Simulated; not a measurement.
Crystal: LuSb.

```
Lu Sb
1.0
     0.00000    3.03933    3.03933
     3.03933    0.00000    3.03933
     3.03933    3.03933    0.00000
Lu Sb
1 1
Direct
  0.00000 0.00000 0.00000
  0.50000 0.50000 0.50000
```

The cell is a database's computed one.

Base run:

```yaml
Program: an electronic-structure code
Functional: LDA
Potentials_or_basis: built-in PAW
Cutoff: "420 eV (not typed: the program's choice for these potentials)"
k_mesh: 6 × 6 × 6
Occupations: fermi-dirac, width 0.05 eV
Spin: spin-orbit coupling, no magnetisation
```

Its results: band gap on the k mesh none (metal or under the smearing width); pressure -5.0 GPa.

Problem. The run is repeated on the same cell with these changes: functional from LDA to PBEsol. What comes out?

Solution. Band gap on the k mesh none (metal or under the smearing width); pressure -2.8 GPa.

PBEsol binds less tightly than LDA, so the same cell stands under more pressure.

Caveats: the PAW data sets come from PBE, with cores solved anew for the run's functional, which leaves a small shift of forces and pressure.

Wall times with 2 atoms in the input: LDA band structure with spin-orbit coupling, 17 s; PBEsol band structure with spin-orbit coupling, 26 s. They ran on 2 threads of Intel Xeon Platinum 8488C (Sapphire Rapids). Each time covers all that its run computed. The hosts were shared, so the times are rough. The program was a development build.
